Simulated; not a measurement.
Crystal: HfO2.

```
CELL_PARAMETERS angstrom
0.00000 2.55750 2.55750
2.55750 0.00000 2.55750
2.55750 2.55750 0.00000
ATOMIC_POSITIONS crystal
Hf 0.00000 0.00000 0.00000
O 0.75000 0.75000 0.75000
O 0.25000 0.25000 0.25000
```

Measurements of this composition are mostly on another form, of space group No. 14.

Program: an electronic-structure code. Alike in all runs: cell as given.

Problem. Order these runs on this cell by their pressure, lowest first.
A. level RPBE-LYP; potentials or basis all-electron LAPW, inner shells corrected to Dirac's equation; spin non-collinear, random start; k mesh 7 × 7 × 7; cutoff (eV) 371; smearing fermi-dirac 0.15 eV; basis error allowed 0.001 eV/atom; mesh quality not flagged
B. level LDA; potentials or basis all-electron LAPW, scalar-relativistic; spin off; k mesh 9 × 9 × 9; cutoff (eV) 343; smearing fermi-dirac 0.05 eV; basis error allowed 0.002 eV/atom; mesh quality not flagged
C. level PBE; potentials or basis all-electron LAPW, scalar-relativistic; spin off; k mesh 5 × 5 × 5; cutoff (eV) 327; smearing fermi-dirac 0.03 eV; basis error allowed 0.003 eV/atom; mesh quality coarse
D. level r2SCAN; potentials or basis all-electron LAPW, scalar-relativistic; spin off; k mesh 9 × 9 × 9; cutoff (eV) 343; smearing fermi-dirac 0.05 eV; basis error allowed 0.002 eV/atom; mesh quality not flagged

Solution. B (-16.5 GPa), D (-8.5 GPa), C (-2.5 GPa), A (9.6 GPa).

Caveats: some runs use coarse meshes.

Not every run made on this cell is shown here.

Time and hardware: 4 timed runs behind this (inputs of 3 atoms) took 6 to 47 s of wall time each, on 2 threads of various AMD EPYC, Arm Neoverse and Intel Xeon processors. For example: PBE single point, 6 s; LDA band structure, 11 s; r2SCAN band structure, 16 s. Each time covers all that its run computed. The hosts were shared, and the program was a development build.
